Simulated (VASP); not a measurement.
# SnS2 in VASP: a series of runs

The runs below take SnS2 through single point, with PBE+D3(BJ).

Everything below comes from runs of VASP 6.6.1. Logs are shortened: lines on timing, memory, paths and dates and some standing lists are left out, and cuts for length are marked.

## (1) The cell of the first run

The cell holds a slab with vacuum, 6 atoms: a = 3.665 Å, b = 3.665 Å, c = 23.437 Å, α = 90.00°, β = 90.00°, γ = 120.00°.

## (2) Single point, PBE+D3(BJ) (layers slid over each other)

INCAR reads:

```
SYSTEM = SnS2
PREC     = Accurate       ! precision mode
ENCUT    = 400            ! plane-wave cutoff, eV
EDIFF    = 1E-6           ! SCF threshold, eV
ISMEAR   = 0              ! smearing method
SIGMA    = 0.05           ! smearing width, eV
LREAL    = .False.        ! projectors in reciprocal space
LASPH    = .True.         ! aspherical terms in the spheres
NELM     = 120            ! most SCF steps
ALGO     = Normal         ! electronic algorithm
ISIF     = 2              ! what is computed and relaxed
LWAVE    = .False.        ! write WAVECAR
LCHARG   = .False.        ! write CHGCAR
LDIPOL   = .True.       
IDIPOL   = 3            
DIPOL    = 0.5 0.5 0.400
GGA      = PE             ! functional
IVDW     = 12             ! dispersion correction
NBANDS   = 35             ! bands
GGA_COMPAT= .False.      
NELMDL   = -8
```

KPOINTS reads:

```
Automatic mesh
0
Gamma
  9 9 1
  0 0 0
```

POSCAR reads:

```
SnS2
1.0
    3.6646491387      0.0000000000      0.0000000000
   -1.8323245694      3.1736792501      0.0000000000
    0.0000000000      0.0000000000     23.4365428996
S Sn
4 2
Direct
    0.0000000000      0.0000000000      0.1920078409
    0.6666666667      0.3333333333      0.3186592614
    0.6666666667      0.5000000000      0.4803725318
    1.3333333333      0.8333333333      0.6070239523
    0.3333333333      0.6666666667      0.2553340252
    1.0000000000      1.1666666667      0.5436987161
```

Potentials or basis: VASP PAW PBE potentials, release 64 (S, Sn_d).

Run with:

```bash
$ cat potpaw_PBE.64/S/POTCAR potpaw_PBE.64/Sn_d/POTCAR > POTCAR
$ mpirun -np 1 vasp_std > vasp.out
```

OUTCAR:

```text
SYSTEM = SnS2
   PREC = Accurate
   ENCUT = 400
   EDIFF = 1E-6
   ISMEAR = 0
   LREAL = .False.
   LASPH = .True.
   NELM = 120
   ISIF = 2
   GGA = PE
   IVDW = 12
   NELMDL = -8
 IVDW          = 12

 ion  position               nearest neighbor table
   1  0.000  0.000  0.192-   5 2.58   5 2.58   5 2.58
   2  0.667  0.333  0.319-   5 2.58   5 2.58   5 2.58
   3  0.667  0.500  0.480-   6 2.58   6 2.58   6 2.58
   4  0.333  0.833  0.607-   6 2.58   6 2.58   6 2.58
   5  0.333  0.667  0.255-   2 2.58   2 2.58   2 2.58   1 2.58   1 2.58   1 2.58
   6  0.000  0.167  0.544-   4 2.58   4 2.58   4 2.58   3 2.58   3 2.58   3 2.58

  LATTYP: Found a hexagonal cell.
 ALAT       =     3.6646491387
 C/A-ratio  =     6.3953033463

  Lattice vectors:

 A1 = (   3.6646491387,   0.0000000000,   0.0000000000)
 A2 = (  -1.8323245694,   3.1736792501,   0.0000000000)
 A3 = (   0.0000000000,   0.0000000000,  23.4365428996)

Analysis of symmetry for initial positions (statically):
=====================================================================
 Subroutine PRICEL returns:
 Original cell was already a primitive cell.

 Routine SETGRP: Setting up the symmetry group for a
 hexagonal supercell.

 Subroutine GETGRP returns: Found  2 space group operations
 (whereof  1 operations were pure point group operations)
 out of a pool of 24 trial point group operations.

The static configuration has the point symmetry C_1 .
 The point group associated with its full space group is S_2 .

Analysis of symmetry for dynamics (positions and initial velocities):
=====================================================================
 Subroutine PRICEL returns:
 Original cell was already a primitive cell.

 Routine SETGRP: Setting up the symmetry group for a
 hexagonal supercell.

 Subroutine GETGRP returns: Found  2 space group operations
 (whereof  1 operations were pure point group operations)
 out of a pool of 24 trial point group operations.

The dynamic configuration has the point symmetry C_1 .
 The point group associated with its full space group is S_2 .

 Subroutine INISYM returns: Found  2 space group operations
 (whereof  1 operations are pure point group operations),
 and found     1 'primitive' translations

----------------------------------------------------------------------------------------

                                     Primitive cell

  volume of cell :     272.5769

  direct lattice vectors                    reciprocal lattice vectors
     3.664649139  0.000000000  0.000000000     0.272877419  0.157545852  0.000000000
[... 105 lines left out ...]
   NELECT =      52.0000    total number of electrons
   NUPDOWN=      -1.0000    fix difference up-down
   EMIN   =  10.00;   EMAX   =-10.00  energy-range for DOS
   EFERMI =   0.00;   METHOD = LEGACY
   ISMEAR =     0;   SIGMA  =   0.05  broadening in eV -4-tet -1-fermi 0-gaus
   EFERMI_NEDOS =   21; number of points for ismear=-14 and -15
   IALGO  =     38    algorithm
   IMIX   =      4    mixing-type and parameters
     AMIX     =   0.40;   BMIX     =  1.00
     AMIX_MAG =   1.60;   BMIX_MAG =  1.00
  volume/ion in A,a.u.               =      45.43       306.57
  Fermi-wavevector in a.u.,A,eV,Ry     =   0.942424  1.780923 12.084188  0.888163
  Thomas-Fermi vector in A             =   2.070032
   LORBIT       =      0    0 simple, 1 ext, 2 COOP (PROOUT), +10 PAW based schemes
   GGA     = PE    functional components
   LHFCALC =     F    Hartree Fock is set to
   AEXX    =    0.0000 exact exchange contribution
   IVDW    =    12    specifies the selected vdW correction
   LEPSILON=     F    determine dielectric tensor
   LRPA    =     F    only Hartree local field effects (RPA)
 non-spin polarized calculation
 Gauss-broadening in eV      SIGMA  =   0.05
  energy-cutoff  :      400.00
  volume of cell :      272.58
 maximum number of plane-waves:      4990
   NGX = 11   NGY = 11   NGZ = 77

 number of electron      52.0000015 magnetization

 dipolmoment           0.000000      0.000000      0.000303 electrons x Angstroem

 Free energy of the ion-electron system (eV)
  ---------------------------------------------------
  ext. energy  EPLUGINS =         0.00000000
  ---------------------------------------------------
  free energy    TOTEN  =       -26.40935152 eV

  energy without entropy =      -26.40935152  energy(sigma->0) =      -26.40935152

 E-fermi :  -0.8377     XC(G=0):  -5.3430

 val. band max:       -1.1240126225   @ k =   0.0000   0.1111   0.0000
 cond. band min:       0.4286362444   @ k =   0.0000   0.4444   0.0000
 fundamental gap:      1.5526488670
 Fermi energy:        -0.8376936368

 k-point     1 :       0.0000    0.0000    0.0000
  band No.  band energies     occupation
      1     -21.9011      2.00000
      2     -21.9009      2.00000
      3     -21.8987      2.00000
      4     -21.8985      2.00000
      5     -21.8597      2.00000
      6     -21.8573      2.00000
[... 901 lines left out ...]
     34       5.5286      0.00000
     35       5.7263      0.00000

 [... further k-points ...]

------------------------ aborting loop because EDIFF is reached ----------------------------------------

 vacuum level on the upper side and lower side of the slab       (xc-potential included)        -0.170        -0.173

 Edisp (eV)   -1.53795

 E8    (eV) :    -0.6511

  FORCE on cell =-STRESS in cart. coord.  units (eV):
  Direction    XX          YY          ZZ          XY          YZ          ZX
  --------------------------------------------------------------------------------------
  -------------------------------------------------------------------------------------
  Total      -0.23808    -0.26340    -0.36869    -0.01061     0.03258    -0.02221
  in kB      -1.39944    -1.54826    -2.16714    -0.06235     0.19149    -0.13057
  external pressure =       -1.70 kB  Pullay stress =        0.00 kB

 VOLUME and BASIS-vectors are now :
 -----------------------------------------------------------------------------
  energy-cutoff  :      400.00
  volume of cell :      272.58
      direct lattice vectors                 reciprocal lattice vectors
     3.664649139  0.000000000  0.000000000     0.272877419  0.157545852  0.000000000
    -1.832324569  3.173679250  0.000000000     0.000000000  0.315091703  0.000000000
     0.000000000  0.000000000 23.436542900     0.000000000  0.000000000  0.042668409

 POSITION                                       TOTAL-FORCE (eV/Angst)
 -----------------------------------------------------------------------------------
      0.00000      0.00000      4.50000         0.000918     -0.000681      0.008839
      1.83232      1.05789      7.46827         0.005403     -0.012175      0.022231
      1.52694      1.58684     11.25827        -0.005403      0.012175     -0.022231
     -0.30539      2.64473     14.22654        -0.000918      0.000681     -0.008839
     -0.00000      2.11579      5.98415        -0.001038      0.002949      0.018227
     -0.30539      0.52895     12.74242         0.001038     -0.002949     -0.018227
 -----------------------------------------------------------------------------------
    total drift:                                0.000010     -0.000018      0.042634

  FREE ENERGIE OF THE ION-ELECTRON SYSTEM (eV)
  ---------------------------------------------------
  free  energy   TOTEN  =       -27.9473036223 eV

  energy  without entropy=      -27.9473036223  energy(sigma->0) =      -27.94730362

 vacuum level on the upper side and lower side of the slab         5.502         5.499
```

OSZICAR:

```text
N       E                     dE             d eps       ncg     rms          rms(c)
DAV:   1     0.429165118893E+03    0.42917E+03   -0.20791E+04  3150   0.122E+03
DAV:   2     0.303091961349E+02   -0.39886E+03   -0.38598E+03  3448   0.311E+02
DAV:   3    -0.248791965738E+02   -0.55188E+02   -0.54502E+02  3446   0.137E+02
[... 17 lines left out ...]
DAV:  21    -0.264093362268E+02   -0.91854E-05   -0.49191E-07  2545   0.290E-03    0.493E-03
DAV:  22    -0.264093444395E+02   -0.82127E-05   -0.16198E-07  2500   0.254E-03    0.161E-03
DAV:  23    -0.264093469291E+02   -0.24897E-05   -0.38687E-08  2317   0.102E-03    0.521E-04
DAV:  24    -0.264093509460E+02   -0.40168E-05   -0.89674E-08  2318   0.941E-04    0.100E-03
DAV:  25    -0.264093515233E+02   -0.57729E-06   -0.17135E-08  2229   0.851E-04
   1 F= -.27947304E+02 E0= -.27947304E+02  d E =-.956899E-17
```

Run time: 5.8 min. Hardware: 1 thread of Oxide Virtual Turin-like, shared host; peak memory 0.4 GiB.

What came out:

```yaml
Free_energy: -27.9473 eV
Largest_force: 0.026 eV/Å
Band_gap_on_the_k_mesh: 1.55 eV (least direct gap 1.79 eV)
Dispersion_energy_per_atom: -0.256 eV
```

Forces on the atoms (eV/Å):
```
S    0.001 -0.001  0.009
S    0.005 -0.012  0.022
S   -0.005  0.012 -0.022
S   -0.001  0.001 -0.009
Sn  -0.001  0.003  0.018
Sn   0.001 -0.003 -0.018
```

Levels at points of the mesh, in eV from the valence-band top:
| k point | band 22 | band 23 | band 24 | band 25 | band 26 | band 27 | band 28 | band 29 | band 30 | band 31 |
| --- | --- | --- | --- | --- | --- | --- | --- | --- | --- | --- |
| (0.00, 0.00, 0.00) | -0.46 | -0.10 | -0.10 | -0.09 | -0.09 | 2.30 | 2.65 | 3.85 | 3.87 | 5.46 |

Caveat: the cell differs from its parent crystal (layers slid over each other); spin-orbit coupling is left out, which moves the levels of the heavy elements.

## (3) Single point, PBE+D3(BJ) (layers slid over each other)

INCAR reads:

```
SYSTEM = SnS2
ALGO     = Normal         ! electronic algorithm
DIPOL    = 0.5 0.5 0.400
EDIFF    = 1E-6           ! SCF threshold, eV
ENCUT    = 400            ! plane-wave cutoff, eV
GGA      = PE             ! functional
GGA_COMPAT= .False.      
IDIPOL   = 3            
ISIF     = 2              ! what is computed and relaxed
ISMEAR   = 0              ! smearing method
IVDW     = 12             ! dispersion correction
LASPH    = .True.         ! aspherical terms in the spheres
LCHARG   = .True.         ! write CHGCAR
LDIPOL   = .True.       
LELF     = .True.         ! ELF
LREAL    = .False.        ! projectors in reciprocal space
LVACPOTAV= .True.       
LVHAR    = .True.       
LWAVE    = .False.        ! write WAVECAR
NBANDS   = 35             ! bands
NELM     = 120            ! most SCF steps
NELMDL   = -8           
PREC     = Accurate       ! precision mode
SIGMA    = 0.05           ! smearing width, eV
```

KPOINTS reads:

```
k-points
0
Gamma
  9 9 1
  0 0 0
```

POSCAR reads:

```
SnS2
1.0
    3.6646491387      0.0000000000      0.0000000000
   -1.8323245694      3.1736792501      0.0000000000
    0.0000000000      0.0000000000     23.4365428996
S Sn
4 2
Direct
    0.0000000000      0.0000000000      0.1920078409
    0.6666666667      0.3333333333      0.3186592614
    0.8333333333      1.0000000000      0.4803725318
    1.5000000000      1.3333333333      0.6070239523
    0.3333333333      0.6666666667      0.2553340252
    1.1666666667      1.6666666667      0.5436987161
```

Potentials or basis: VASP PAW PBE potentials, release 64 (S, Sn_d).

Run with:

```bash
$ cat potpaw_PBE.64/S/POTCAR potpaw_PBE.64/Sn_d/POTCAR > POTCAR
$ mpirun -np 1 vasp_std > vasp.out
```

Wall time 6.3 min (1 thread of Oxide Virtual Turin-like, shared host); peak memory 0.39 GiB.

The run converged. Its results:

| Quantity | Value |
| --- | --- |
| Free energy | -27.9588 eV |
| Largest force | 0.050 eV/Å |
| Band gap on the k mesh | 1.57 eV (least direct gap 1.81 eV) |
| Dispersion energy per atom | -0.256 eV |

Forces in eV/Å, atoms in the order of the input:
```
S    0.001  0.000  0.011
S   -0.009  0.003  0.049
S    0.009 -0.003 -0.049
S   -0.001  0.000 -0.011
Sn   0.003 -0.001  0.029
Sn  -0.003  0.001 -0.029
```

Levels at points of the mesh, in eV from the valence-band top:
| k point | band 22 | band 23 | band 24 | band 25 | band 26 | band 27 | band 28 | band 29 | band 30 | band 31 |
| --- | --- | --- | --- | --- | --- | --- | --- | --- | --- | --- |
| (0.00, 0.00, 0.00) | -0.46 | -0.10 | -0.10 | -0.09 | -0.09 | 2.30 | 2.64 | 3.86 | 3.86 | 5.46 |

Caveat: the cell differs from its parent crystal (layers slid over each other); spin-orbit coupling is left out, which moves the levels of the heavy elements.
